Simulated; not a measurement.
## Point defect: Ni on a Mg site in MgS

Level of theory: DFT PBE, scalar-relativistic, plane waves, PAW. Settings: 420 eV cutoff, 2×2×2 k-mesh, shifted by half a step, Gaussian smearing of 0.01 eV, collinear spin.

Host crystal, relaxed:

```yaml
crystal:
  lattice:
    - [0.00000, 2.84861, 2.84861]
    - [2.84861, 0.00000, 2.84861]
    - [2.84861, 2.84861, 0.00000]
  atoms:
    - { symbol: Mg, position: [0.00000, 0.00000, 0.00000] }
    - { symbol: S, position: [0.75000, 0.75000, 0.75000] }
```

Supercell of 32 atoms, rows in host cell vectors: 1 1 1; 1 1 -3; -3 1 1. Atoms relax at the host's cell, keeping the symmetry that the supercell leaves at the site. The cell is small, so energies carry finite-size errors of tenths of an eV. The host's Kohn–Sham gap is 3.37 eV. Atoms are taken from and returned to the elements' standard states. Charged cells are corrected for image charges with the computed static dielectric tensor (mean 6.7) and aligned with the host's potential at far atoms (alignment terms reach 0.01 eV; the program doubts the alignment in some charges, where it is up to 0.01 eV). No band-filling term is added, and the Fermi level counts from the host's valence band top.

Defect: Ni on a Mg site at (0.000, 0.000, 0.000) of the host cell.

**Question.** What is the formation energy of the neutral defect?

**Answer.** 3.43 eV.

**Question.** Does the neutral defect carry a moment, and how do its surroundings relax?

**Answer.** It changes the cell's moment by 2.00 μB. The nearest neighbours before are 4 S at 2.47 Å; after relaxation the atoms near the site are 4 S at 2.33 Å; the largest move is 0.14 Å.

**Question.** Charges +1, 0, -1 were computed. Which is stable where in the gap?

**Answer.** Among the charges computed the stable one is +1 at the valence band top, changing to 0 at 0.84 eV, changing to -1 at 2.36 eV. In charge 0, -1 the cell has partly filled bands: a level of the defect may be part filled, the carrier may sit in the host's bands, or levels may cross between the k points, so transitions that involve it are doubtful. Levels between neighbouring charges: (+1/0) 0.84 eV, (0/-1) 2.36 eV.

Timing: 7 of the runs behind this took 5.3 s to 2.4 min of wall time each (median 25 s), on 1 to 10 threads of Arm Neoverse V1 or Intel Xeon Platinum 8259CL (Skylake/Cascade Lake), where recorded. Among them: PBE single point, 11 s on 4 threads; PBE relaxation (3 runs), 1.7 to 2.4 min each on 4 threads. Launch command of the longest: `dft run input.yaml --threads 4 --pin off --max-ram 6144MiB --backend cpu --events-out ev --progress --plain --runs-dir out`. This isn't a like-for-like benchmark. Some machines were shared, and the program was a development build.
